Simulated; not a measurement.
## NiS: band structure with PBEsol

NiS:

```
CELL_PARAMETERS angstrom
3.42500 0.00000 0.00000
-1.71250 2.96614 0.00000
0.00000 0.00000 5.34000
ATOMIC_POSITIONS crystal
Ni 0.00000 0.00000 0.50000
Ni 0.00000 0.00000 0.00000
S 0.66667 0.33333 0.75000
S 0.33333 0.66667 0.25000
```

```json
{
  "Program": "unnamed code",
  "Task": "band structure",
  "Functional": "PBEsol",
  "Potentials or basis": "all-electron LAPW, scalar-relativistic",
  "Cutoff": "245 eV (chosen from the basis error)",
  "Basis error allowed": "0.002 eV/atom",
  "k mesh": "9 × 9 × 5",
  "Occupations": "fermi-dirac, width 0.05 eV",
  "Spin": "collinear spin, ferromagnetic start",
  "Starting moments": "[1.0, 1.0, 0.0, 0.0] μB"
}
```

* Pressure: -8.4 GPa
* Band gap along the path: none (metal or under the smearing width)
* Net moment: 0.00 μB per cell
* Absolute moment: 0.00 μB per cell

Stress tensor (GPa, compression positive):
```
 -6.88   0.00   0.00
  0.00  -6.88   0.00
  0.00   0.00 -11.56
```

Levels at the corners of the path, in eV from the Fermi level:
Spin up:
```csv
point,band 28,band 29,band 30,band 31,band 32,band 33,band 34,band 35,band 36,band 37
Γ,-1.54,-1.45,-1.45,-0.93,-0.42,1.54,1.54,3.58,4.24,6.68
M,-1.68,-1.65,-1.39,-1.21,-0.73,0.61,1.60,4.45,4.76,4.84
K,-1.62,-1.62,-1.34,-0.67,-0.67,-0.19,-0.19,2.73,7.60,8.45
Γ,-1.54,-1.45,-1.45,-0.93,-0.42,1.54,1.54,3.58,4.24,6.68
A,-2.03,-1.54,-1.54,0.58,0.58,0.58,0.58,5.23,5.23,7.35
L,-1.59,-1.46,-1.46,-0.33,-0.33,0.39,0.39,3.42,3.42,6.42
H,-1.80,-1.36,-1.36,-1.17,-1.17,1.32,1.32,5.39,5.39,5.99
A,-2.03,-1.54,-1.54,0.58,0.58,0.58,0.58,5.23,5.23,7.35
```
Spin down:
```tsv
point	band 28	band 29	band 30	band 31	band 32	band 33	band 34	band 35	band 36	band 37
Γ	-1.54	-1.45	-1.45	-0.93	-0.42	1.54	1.54	3.58	4.24	6.68
M	-1.68	-1.65	-1.39	-1.21	-0.73	0.61	1.60	4.45	4.76	4.84
K	-1.62	-1.62	-1.34	-0.67	-0.67	-0.19	-0.19	2.73	7.60	8.45
Γ	-1.54	-1.45	-1.45	-0.93	-0.42	1.54	1.54	3.58	4.24	6.68
A	-2.03	-1.54	-1.54	0.58	0.58	0.58	0.58	5.23	5.23	7.35
L	-1.59	-1.46	-1.46	-0.33	-0.33	0.39	0.39	3.42	3.42	6.42
H	-1.80	-1.36	-1.36	-1.17	-1.17	1.32	1.32	5.39	5.39	5.99
A	-2.03	-1.54	-1.54	0.58	0.58	0.58	0.58	5.23	5.23	7.35
```

Run time: 13 s on 4 threads of Intel(R) Xeon(R) Platinum 8488C (Sapphire Rapids), with other jobs on the host, peak memory 0.63 GiB.

Caveat: the starting moments weren't kept.
